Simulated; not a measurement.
# ZnCu2GeS4: the band gap up the ladder of functionals

The task here is to estimate one member of a computed series from the others.

Code: an electronic-structure code. PAW datasets, plane waves. No spin polarisation and no zero-point or thermal motion.

### The structure to begin with

The cell was relaxed beforehand with r2SCAN.

Space group Pmn2_1 (No. 31), orthorhombic; a = 7.414 Å, b = 6.481 Å, c = 6.170 Å in the conventional setting, 18.53 Å³ an atom. Around Zn lie 4 S at 2.32–2.36 Å; around Cu lie 4 S at 2.28–2.30 Å; around Ge lie 4 S at 2.24–2.25 Å; around S lie 1 Ge at 2.25 Å and 2 Cu at 2.28 Å and 1 Zn at 2.32 Å; around S lie 1 Ge at 2.24 Å and 2 Cu at 2.29 Å and 1 Zn at 2.34 Å.

Structure file:

```cif
data_structure
_symmetry_space_group_name_H-M 'Pmn2_1'
_symmetry_Int_Tables_number 31
_cell_length_a 7.4143
_cell_length_b 6.4814
_cell_length_c 6.1702
_cell_angle_alpha 90.000
_cell_angle_beta 90.000
_cell_angle_gamma 90.000
_cell_volume 296.51
loop_
_atom_site_label
_atom_site_type_symbol
_atom_site_symmetry_multiplicity
_atom_site_Wyckoff_symbol
_atom_site_fract_x
_atom_site_fract_y
_atom_site_fract_z
_atom_site_occupancy
Zn1 Zn 2 a 0.50000 0.15633 0.99957 1
Cu1 Cu 4 b 0.74915 0.33000 0.50723 1
Ge1 Ge 2 a 0.50000 0.83282 0.49960 1
S1 S 2 a 0.50000 0.82193 0.86431 1
S2 S 2 a 0.50000 0.15902 0.37946 1
S3 S 4 b 0.75595 0.33789 0.87580 1
```

Set-up of the first run:

Contents of input.yaml:

```yaml
crystal:
  lattice:
    - [7.4142820348, 0.0, 0.0]
    - [0.0, 6.4813521221, 0.0]
    - [0.0, 0.0, 6.1701910547]
  atoms:
    - { symbol: Zn, position: [0.5, 0.1563319693, 0.9995737437] }
    - { symbol: Zn, position: [0.0, 0.8436680307, 0.4995737437] }
    - { symbol: Cu, position: [0.7491534967, 0.3300010235, 0.5072332197] }
    - { symbol: Cu, position: [0.2508465033, 0.3300010235, 0.5072332197] }
    - { symbol: Cu, position: [0.7508465033, 0.6699989765, 0.0072332197] }
    - { symbol: Cu, position: [0.2491534967, 0.6699989765, 0.0072332197] }
    - { symbol: Ge, position: [0.5, 0.8328240131, 0.4995974408] }
    - { symbol: Ge, position: [0.0, 0.1671759869, -0.0004025592] }
    - { symbol: S, position: [0.5, 0.8219322847, 0.8643094182] }
    - { symbol: S, position: [0.0, 0.1780677153, 0.3643094182] }
    - { symbol: S, position: [0.5, 0.1590164669, 0.379462134] }
    - { symbol: S, position: [0.0, 0.8409835331, 0.879462134] }
    - { symbol: S, position: [0.7559517395, 0.3378896942, 0.8757954068] }
    - { symbol: S, position: [0.2440482605, 0.3378896942, 0.8757954068] }
    - { symbol: S, position: [0.7440482605, 0.6621103058, 0.3757954068] }
    - { symbol: S, position: [0.2559517395, 0.6621103058, 0.3757954068] }
kpoints:
  mp_grid: { grid: [4, 4, 4] }
  band_path:
    path:
      - [[0.0, 0.0, 0.0], [0.5, 0.0, 0.0], [0.5, 0.5, 0.0], [0.0, 0.5, 0.0], [0.0, 0.0, 0.0], [0.0, 0.0, 0.5], [0.5, 0.0, 0.5], [0.5, 0.5, 0.5], [0.0, 0.5, 0.5], [0.0, 0.0, 0.5]]
      - [[0.5, 0.0, 0.0], [0.5, 0.0, 0.5]]
      - [[0.0, 0.5, 0.0], [0.0, 0.5, 0.5]]
      - [[0.5, 0.5, 0.0], [0.5, 0.5, 0.5]]
    npoints: 10
hamiltonian:
  xc: pbe
scf:
  occupations: { method: fermi_dirac, width: 0.02 }
  n_extra_bands: 8
output:
  forces: true
  stress: true
  eigenvalues: true
```

Steps of the session up to this table: Band structure with PBE; r2SCAN; HSE06 at the same geometry; PBE+SOC at the same geometry; PBE0.

One of the session's tables, all rows but one given; the rest of the session is left out.

```
  level  gap (eV)
    PBE      0.58
 r2SCAN         ?
  HSE06      1.79
PBE+SOC      0.58
   PBE0      2.50
```

Estimate the missing values for r2SCAN.

As computed: gap (eV): 0.91. In the column «gap (eV)» it lies between PBE+SOC (0.58) and HSE06 (1.79).

Meshes: PBE 4×4×4, r2SCAN 4×4×4, HSE06 2×2×2, PBE+SOC 4×4×4, PBE0 2×2×2

PBE reaches 32 % of the HSE06 value, and r2SCAN 51 %. PBE0 lies 0.70 eV above HSE06, which differs from it by screening the long-range exchange.

Caveats from the session: Warnings in the runs' records: stress scf threshold loose, stress exchange threshold loose.

Timing: 5 timed runs behind this (inputs of 16 atoms) needed 20 to 70 s of wall time each (median 28 s), on one NVIDIA H100 GPU, with 2 threads of AMD EPYC 7R13 (Zen 3). Among them: r2SCAN single point, 22 s; PBE band structure, 28 s; HSE06 single point, 53 s; PBE0 single point, 70 s. Each time covers all that its run computed. The hosts were shared with other jobs. The program was a development build.
